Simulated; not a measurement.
Ta₂CN: do energies and stresses tell the same story?

Method: DFT PBE, scalar-relativistic, plane waves, PAW.

Settings: cutoff 420 eV, Γ-centred mesh 14×14×10 on the computed 4-atom cell, Gaussian smearing of 0.10 eV; no spin polarisation.

Relaxed cell: P4/mmm, a = 3.142 Å, b = 3.142 Å, c = 4.453 Å, α = 90.00°, β = 90.00°, γ = 90.00°, 4 atoms in the primitive cell. Whether it is the stable form of this composition wasn't checked.

Energies at zero smearing and pressures from the stress tensor, at volumes with shape and atoms relaxed:
```csv
V (Å³/atom),E − E(first) (meV/atom),P (GPa)
9.668,0.00,54.97
9.998,-94.86,37.75
10.327,-156.99,23.10
10.657,-191.29,10.62
10.987,-201.84,-0.02
11.316,-192.19,-9.08
11.646,-165.31,-16.81
12.085,-106.99,-25.36
```

Problem. Check P = −dE/dV between neighbouring volumes, and get the bulk modulus from the pressures alone.

Solution. With 1 eV/Å³ = 160.2 GPa:
| middle V (Å³/atom) | −ΔE/ΔV (GPa) | mean P (GPa) |
| --- | --- | --- |
| 9.833 | 46.114 | 46.361 |
| 10.163 | 30.200 | 30.422 |
| 10.492 | 16.671 | 16.856 |
| 10.822 | 5.132 | 5.299 |
| 11.151 | -4.694 | -4.550 |
| 11.481 | -13.067 | -12.946 |
| 11.865 | -21.259 | -21.084 |

The two differ by 0.25 GPa at most. The mean of two end pressures misses the average over a step by about ΔV² P″/12, up to 0.23 GPa here; with that taken off 0.03 GPa remains. The stress is the derivative of the free energy, not of the energy at zero smearing, and with free energies 0.01 GPa remains. Around V = 10.987 Å³/atom, the two neighbours give B = −V ΔP/ΔV = 10.987 × 19.70 / 0.659 = 328.3 GPa, against B0 = 326.8 GPa from the Birch–Murnaghan fit of the energies.

Spin–orbit coupling is left out, which can shift energies with elements as heavy as these. Spin polarisation was left out, and a magnetic state may lie lower.

Cost: 9 runs of about 5.2 core-minutes in all, on Intel Xeon Platinum 8259CL (Skylake/Cascade Lake) (shared hosts).

The energies and stresses tell the same story: the small mismatch between them comes mainly from the finite volume steps and the smearing, which leaves little room for a Pulay stress from an incomplete basis. The slightly higher bulk modulus from the pressures, 328.3 against 326.8 GPa, probably has a similar origin, since a straight line across two steps overestimates the slope of a curve that flattens in this way.

Pressure changes ever faster with volume on compression, because overlap repulsion between the ions' electron shells grows steeply, while on expansion the bonding forces weaken. The large bulk modulus fits a refractory carbonitride, in which Ta 5d states hybridise strongly with C and N 2p states and the metal lattice is densely packed. The cell's proportions suggest a barely distorted rocksalt lattice with ordered anions, so replacing half the carbon by nitrogen appears to strain it little. Resistance to uniform compression doesn't establish high hardness, which also depends on shear stiffness and the motion of dislocations.
